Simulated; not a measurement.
# CsCl: the band gap up the ladder of functionals

An exercise on one series of results from a longer session: the logs are not shown, and one member is left open.

Code: an electronic-structure code. PAW datasets, plane waves. Computed at 0 K without zero-point motion; spin polarisation is off.

## The system as given

The cell was relaxed beforehand with r2SCAN.

Space group Fm-3m (No. 225), cubic; conventional cell a = 7.004 Å, 42.95 Å³ an atom. Cs has 6 Cl at 3.50 Å; Cl has 6 Cs at 3.50 Å.

As a file:

```xyz
2
Lattice="0.0000 3.5021 3.5021 3.5021 0.0000 3.5021 3.5021 3.5021 0.0000" Properties=species:S:1:pos:R:3 pbc="T T T"
Cs    0.0000    0.0000    0.0000
Cl    3.5021    3.5021    3.5021
```

The first run:

Input file input.yaml:

```yaml
crystal:
  lattice:
    - [0.0, 3.5020953144, 3.5020953144]
    - [3.5020953144, 0.0, 3.5020953144]
    - [3.5020953144, 3.5020953144, 0.0]
  atoms:
    - { symbol: Cs, position: [0.0, 0.0, 0.0] }
    - { symbol: Cl, position: [0.5, 0.5, 0.5] }
kpoints:
  mp_grid: { grid: [6, 6, 6] }
  band_path:
    path:
      - [[0.0, 0.0, 0.0], [0.5, -1.293541092216e-34, 0.5], [0.625, 0.25, 0.625]]
      - [[0.375, 0.375, 0.75], [0.0, 0.0, 0.0], [0.5, 0.5, 0.5], [0.5, 0.25, 0.75], [0.5, -1.293541092216e-34, 0.5]]
    npoints: 10
hamiltonian:
  xc: pbe
scf:
  occupations: { method: fermi_dirac, width: 0.02 }
  n_extra_bands: 4
output:
  forces: true
  stress: true
  eigenvalues: true
```

Launch:

```
$ dft run input.yaml --threads 2 --pin off --max-ram 2211MiB --backend cpu --events-out ev --progress --plain --runs-dir out
```

Steps of the session up to this table: PBE bands along the symmetry lines; r2SCAN; Single point with HSE06; PBE+SOC at the same geometry; PBE0 at the same geometry; LDA at the same geometry; G0W0 on PBE; One-shot GW from PBE; DDH-PBE0; Single point with HSE06+SOC; r2SCANh at the same geometry; LC-ωPBE.

One table of the session follows, with a row left open; its other results are not shown here.

| level | gap (eV) |
| --- | --- |
| PBE | 4.93 |
| r2SCAN | 5.49 |
| HSE06 | 6.17 |
| PBE+SOC | ? |
| PBE0 | 6.91 |
| LDA | 4.49 |
| G0W0@PBE (256 empty bands) | 7.36 |
| G0W0@PBE (636 empty bands) | 7.51 |
| DDH-PBE0 | 8.25 |
| HSE06+SOC | 6.09 |
| r2SCANh | 6.16 |
| LC-ωPBE | 11.48 |

**Question.** Estimate the row for PBE+SOC.

As computed: gap (eV): 4.85. In the column «gap (eV)» it lies between LDA (4.49) and PBE (4.93).

Meshes: PBE 6×6×6, r2SCAN 6×6×6, HSE06 4×4×4, PBE+SOC 6×6×6, PBE0 4×4×4, LDA 6×6×6, DDH-PBE0 4×4×4, HSE06+SOC 4×4×4, r2SCANh 4×4×4, LC-ωPBE 4×4×4.

What this shows: The gap runs from 4.49 eV (LDA) to 11.48 eV (LC-ωPBE). Against G0W0@PBE, PBE is short by 2.58 eV, at 66 % of it, and r2SCAN 73 %. PBE0 lies 0.74 eV above HSE06, which differs from it by screening the long-range exchange. G0W0 here is at a finite number of bands, screening cutoff and k mesh, not at the basis limit.

To keep in mind: Warnings in the runs' records: stress scf threshold loose, stress exchange threshold loose.

Time and hardware: 12 timed runs behind this (inputs of 2 atoms) needed 0.95 s to 5.8 min of wall time each (median 35 s), on 2 threads of Arm Neoverse V1. For example: LDA single point, 0.95 s; PBE band structure, 1.6 s; r2SCAN single point, 2.6 s; PBE0 single point, 35 s; HSE06 single point, 35 s; r2SCANh single point, 43 s. Each time covers all that its run computed. The hosts were shared with other jobs. The program was a development build.
